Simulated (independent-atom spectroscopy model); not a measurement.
**Data sheet for RhPt from an independent-atom model**

Density 16.996 g/cm³ (from a DFT-relaxed cell); formula mass 298 g/mol; mass fractions Rh 34.5 %, Pt 65.5 %.

**Electron mean free paths.** Computed with TPP-2M (inelastic) and free-atom Dirac partial waves (elastic, transport); the effective attenuation length for overlayers is L = λ(1 − 0.738 ω) with albedo ω = λ/(λ + λ_tr). The TPP-2M gap parameter is set to 0, which shortens the paths if the solid is an insulator. Both formulas are extrapolated above 2 keV.

TPP-2M valence count per formula unit: 19; free-electron plasmon energy 30.0 eV.

```csv
energy (eV),inelastic λ (nm),elastic (nm),transport (nm),albedo,attenuation length (nm)
200,0.471,0.243,1.03,0.313,0.362
289,0.566,0.306,1.14,0.331,0.428
700,0.986,0.503,1.79,0.355,0.728
1200,1.45,0.648,2.93,0.332,1.10
1550,1.76,0.731,3.81,0.316,1.35
5000,4.43,1.34,16.6,0.211,3.74
8000,6.52,1.76,32.3,0.168,5.71
10000,7.86,2.00,44.3,0.151,6.98
```

**Photoelectron survey.** Simulated without chemical shifts from Dirac-Slater cross sections, dipole angular factors and TPP-2M paths; analyser transmission is flat. The TPP-2M gap parameter is set to 0, which shortens the paths if the solid is an insulator. Listed are full shells bound by more than 14 eV, with kinetic energy above 150 eV and area above 1 % of the strongest (a doublet is listed only if both partners pass the cuts on binding and kinetic energy, and then whole if its stronger partner passes 1 %); Auger lines and the 2s levels of N, O and F are left out, and shallow levels are bands in real solids.

Conditions: photon energy 1486.7 eV, 60° between source and analyser.

```csv
binding energy (eV),assignment,relative intensity
47.3,Rh 4p3/2,12.1
50.5,Rh 4p1/2,6.3
51.7,Pt 5p3/2,10.8
65.3,Pt 5p1/2,4.6
71.2,Pt 4f7/2,85.9
74.5,Pt 4f5/2,67.5
81.4,Rh 4s,5.9
101.7,Pt 5s,4.7
307.2,Rh 3d5/2,72.7
311.9,Rh 3d3/2,50.1
314.6,Pt 4d5/2,100.0
331.6,Pt 4d3/2,67.6
496.5,Rh 3p3/2,57.9
519.4,Pt 4p3/2,45.1
521.3,Rh 3p1/2,28.6
609.1,Pt 4p1/2,15.6
628.1,Rh 3s,20.3
725.4,Pt 4s,13.1
```
